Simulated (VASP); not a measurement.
The system is SiO2.

```
Si O
1.0
     4.91497    0.00000    0.00000
    -2.45748    4.25649    0.00000
     0.00000    0.00000    5.43130
Si O
3 6
Direct
  0.46891 0.00000 0.33333
  0.00000 0.46891 0.66667
  0.53109 0.53109 0.00000
  0.85583 0.58661 0.88178
  0.73078 0.14417 0.54844
  0.41339 0.26922 0.21511
  0.14417 0.73078 0.45156
  0.58661 0.85583 0.11822
  0.26922 0.41339 0.78489
```

The cell comes from a database or a generator and needn't be the stable form of this composition.

```yaml
Program: VASP 6.6.1
Task: relaxation of cell and atoms
Functional: PBE
Potentials_or_basis: VASP PAW PBE potentials, release 64 (Si, O)
Cutoff: 600 eV
k_mesh: 6 × 6 × 4
Occupations: gaussian, width 0.02 eV
Spin: no spin polarisation
```

At the start: pressure 5.4 GPa; volume 12.63 Å³/atom.

How do energy, volume and symmetry change on relaxing?

Over 31 steps the energy falls by 7.4 meV/atom and the volume is 13.33 Å³/atom (+5.6 %); space group P3_121 (No. 152, to 0.05 Å).

The path:
| step | energy change (eV) | largest force (eV/Å) | pressure (GPa) | volume (Å³) |
| --- | --- | --- | --- | --- |
| 1 | 0.0000 | 0.2758 | 5.40 | 113.63 |
| 2 | 0.0506 | 0.4858 | -6.60 | 120.77 |
| 3 | -0.0518 | 0.0594 | 0.01 | 116.52 |
| 4 | -0.0518 | 0.0541 | 0.15 | 116.47 |
| 5 | -0.0528 | 0.0517 | 0.13 | 116.61 |
| 6 | -0.0550 | 0.0626 | 0.08 | 117.02 |
| 7 | -0.0565 | 0.1170 | -0.04 | 117.86 |
| 8 | -0.0570 | 0.0886 | -0.05 | 117.94 |
| 9 | -0.0574 | 0.0661 | -0.06 | 118.05 |
| 10 | -0.0575 | 0.0917 | -0.05 | 118.11 |
| 11 | -0.0579 | 0.0835 | -0.05 | 118.14 |
| 12 | -0.0591 | 0.0589 | -0.05 | 118.23 |
| 13 | -0.0611 | 0.0447 | -0.05 | 118.41 |
| 14 | -0.0627 | 0.0909 | -0.02 | 118.78 |
| 15 | -0.0634 | 0.0864 | 0.07 | 118.88 |
| 16 | -0.0634 | 0.0892 | 0.07 | 118.88 |
| 17 | -0.0641 | 0.0732 | 0.09 | 118.98 |
| 18 | -0.0650 | 0.0476 | 0.13 | 119.13 |
| 19 | -0.0656 | 0.0230 | 0.22 | 119.45 |
| 20 | -0.0658 | 0.0292 | -0.07 | 119.70 |
| 21 | -0.0658 | 0.0295 | -0.04 | 119.69 |
| 22 | -0.0660 | 0.0217 | 0.00 | 119.73 |
| 23 | -0.0662 | 0.0115 | 0.09 | 119.86 |
| 24 | -0.0662 | 0.0123 | -0.10 | 120.03 |
| 25 | -0.0662 | 0.0095 | -0.04 | 119.97 |
| 26 | -0.0662 | 0.0089 | 0.00 | 119.95 |
| 27 | -0.0662 | 0.0093 | -0.02 | 119.96 |
| 28 | -0.0662 | 0.0107 | -0.02 | 119.97 |
| 29 | -0.0662 | 0.0157 | -0.02 | 119.97 |
| 30 | -0.0662 | 0.0116 | -0.01 | 119.97 |
| 31 | -0.0663 | 0.0047 | 0.01 | 119.96 |

Final structure:
```cif
data_structure
_symmetry_space_group_name_H-M 'P 1'
_symmetry_Int_Tables_number 1
_cell_length_a 5.0158
_cell_length_b 5.0158
_cell_length_c 5.5060
_cell_angle_alpha 90.000
_cell_angle_beta 90.000
_cell_angle_gamma 120.000
_cell_volume 119.96
loop_
_atom_site_label
_atom_site_type_symbol
_atom_site_fract_x
_atom_site_fract_y
_atom_site_fract_z
_atom_site_occupancy
Si1 Si 0.47576 0.00000 0.33333 1
Si2 Si 0.00000 0.47576 0.66667 1
Si3 Si 0.52424 0.52424 0.00000 1
O1 O 0.84252 0.58537 0.87304 1
O2 O 0.74285 0.15748 0.53970 1
O3 O 0.41463 0.25715 0.20637 1
O4 O 0.15748 0.74285 0.46030 1
O5 O 0.58537 0.84252 0.12696 1
O6 O 0.25715 0.41463 0.79363 1
```

Run time: the PBE cell relaxation behind this (9 atoms in its input) needed 15 min on 4 MPI ranks of Intel Xeon Platinum 8375C (Ice Lake). The command was `mpirun -np 4 vasp_std > vasp.out`. The host was shared, so the time is rough.
